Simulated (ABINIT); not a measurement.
Here is an ABINIT 10.8.3 (patched build) calculation.

Contents of run.abi:

```
# Pseudopotentials
pp_dirpath "./"
pseudos "15_P_5_1.8_1.9_pbe_n_v1.0.psp8, 13_Al_3_1.9_1.9_pbe_n_v1.0.psp8"

# Structure
acell 3*1.0
rprim
     7.3009243582     0.0000000000     0.0000000000
    -3.6504621792     6.3227859654     0.0000000000
     0.0000000000     0.0000000000    11.9835907884
ntypat 2
znucl 15 13
natom 4
typat 1 1 2 2
xred
     0.6666666667     0.3333333333     0.8749310000
     0.3333333333     0.6666666667     0.3749310000
     0.6666666667     0.3333333333     0.5000690000
     0.3333333333     0.6666666667     0.0000690000

# Plane-wave basis
ecut 14.0

# k points
kptopt 1
ngkpt 8 8 4
nshiftk 1
shiftk 0.0 0.0 0.0

# Exchange and correlation
ixc -428

# Bands and occupations
nband 10
occopt 1

# SCF cycle
nstep 60
diemac 6.0
toldfe 1.0e-7

# Output
iomode 3
prtwf 0
prteig 0
prtebands 0
enunit 2
prtden 1
prtvha 1
prtvclmb 1
prtpot 1
prtelf 1
```

Potentials or basis: SPMS NC PBE v1.0.

Command:

```sh
$ mpirun --bind-to none -np 8 abinit run.abi > log 2>&1
```

(1) Estimate the band gap on the k mesh.

(2) What does it give for the pressure?

Results:

(1) 2.69 eV, indirect (least direct gap 3.24 eV).

(2) 0.2 GPa.

Caveat: Libxc's HSE differs a little from that of other programs; the potentials were made for another functional, which shifts forces and pressure.

Time and hardware: the HSE06 single point behind this (4 atoms in its input) took 25 min on 8 MPI ranks of Arm Neoverse V1. The host was shared, so the time is rough.
